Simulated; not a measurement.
Notes on SrHI

```
Sr H I
1.0
     4.34703    0.00000    0.00000
     0.00000    4.34703    0.00000
     0.00000    0.00000    8.40366
Sr H I
2 2 2
Direct
  0.00000 0.50000 0.20000
  0.50000 0.00000 0.80000
  0.00000 0.00000 0.00000
  0.50000 0.50000 0.00000
  0.00000 0.50000 0.70000
  0.50000 0.00000 0.30000
```

Single point with PBE, no spin polarisation. Cutoff 420 eV, PAW datasets, 6×6×3 Γ-centred k mesh, cold filling (width 0.0213 eV).

Describe some of the short contacts.

Sr–H at 2.75 Å: least valence density 0.10 e/Å³ and ELF 0.08 there, a closed-shell (ionic or weak) contact. H–H at 3.07 Å: least valence density 0.05 e/Å³ and ELF 0.09 there, a closed-shell (ionic or weak) contact. Sr–I at 3.19 Å: least valence density 0.15 e/Å³ and ELF 0.11 there, a closed-shell (ionic or weak) contact. These are pseudo-fields; inside the PAW spheres they differ from the all-electron ones.

Is the cell too large or too small?

The pressure is 1.8 GPa (compression positive), so with the atoms held at these fractions the cell would first expand; the forces are large, so a full relaxation may end otherwise. The principal stresses -1.4, 3.4, 3.4 GPa differ, so its shape would change too.

Which atom feels the largest force, and which way?

The largest is on Sr1 (and as large on other atoms): 1.79 eV/Å, components (0.00, 0.00, -1.79). It makes 52° with the line to a nearest neighbour, H3 at 2.75 Å.

Is there a gap, and of what kind?

The gap is 2.17 eV, direct at the points sampled. A semilocal functional usually gives too small a gap.

What is the formation energy?

-0.99 eV an atom against the elements' usual phases (free molecules for gases, crystals otherwise, with no correction for O₂ or N₂), so it is bound against them; other compounds may still compete. Relaxing would lower it.

Origin: a database entry at a rescaled volume. Caveats: no spin-orbit coupling, which can shift this gap by tenths of an eV; atoms or cell far from equilibrium.

Time and hardware: the run behind this (6 atoms in its input) took 61 s on one thread (processor not recorded). The program was a development build.
